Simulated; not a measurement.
# Stability checks on a candidate for Ca3GeN

It was relaxed at this level from a cell as deposited in COD.

The calculation used an electronic-structure code, DFT PBE, scalar-relativistic, plane waves, PAW. Plane waves to 420 eV, an 8×8×8 mesh through Γ for the 5-atom cell and 0.10 eV Gaussian smearing; no spin polarisation.

```
Ca Ge N
1.0
     4.81737    0.00000    0.00000
     0.00000    4.81737    0.00000
     0.00000    0.00000    4.81737
Ca Ge N
3 1 1
Cartesian
  0.0000 2.4087 2.4087
  2.4087 0.0000 2.4087
  2.4087 2.4087 0.0000
  0.0000 0.0000 0.0000
  2.4087 2.4087 2.4087
```

Formation energies are uncorrected and refer to the elements' standard structures at the same level (N₂ as a molecule).

Task: These tests were run: energy against the elements; random kick, then relaxation without symmetry; phonons on a 2×2×2 q mesh; elastic tensor. What do they show?

Result:

```csv
test,result
energy against the elements,−0.73 eV/atom
"random kick, then relaxation without symmetry",returns
phonons on a 2×2×2 q mesh,no imaginary mode on the mesh
elastic tensor,least eigenvalue 42 GPa
```

It fails none of these tests. Competing phases weren't compared here.

The cell is a metal run without spin; a magnetic state may lie lower. The kick test ran on a coarse mesh. The run for the phonons used an 8×8×8 k mesh and Fermi–Dirac smearing of 0.15 eV. The run for the elastic tensor used an 8×8×8 k mesh and Fermi–Dirac smearing of 0.15 eV.

Wall times, where recorded: PBE single point (5 atoms), 1 s; PBE cell relaxation (5 atoms), 11 s; PBE elastic-constant run (5 atoms), 39 s; PBE phonon run, 6.8 min. They ran on one thread of AMD EPYC 9R45 (Zen 5). Launch command: `dft run input.yaml --threads 1 --pin off --max-ram 2560MiB --backend cpu --events-out ev --progress --plain --runs-dir out`. This isn't a like-for-like benchmark. The hosts were shared, so the times are rough. The program was a development build.
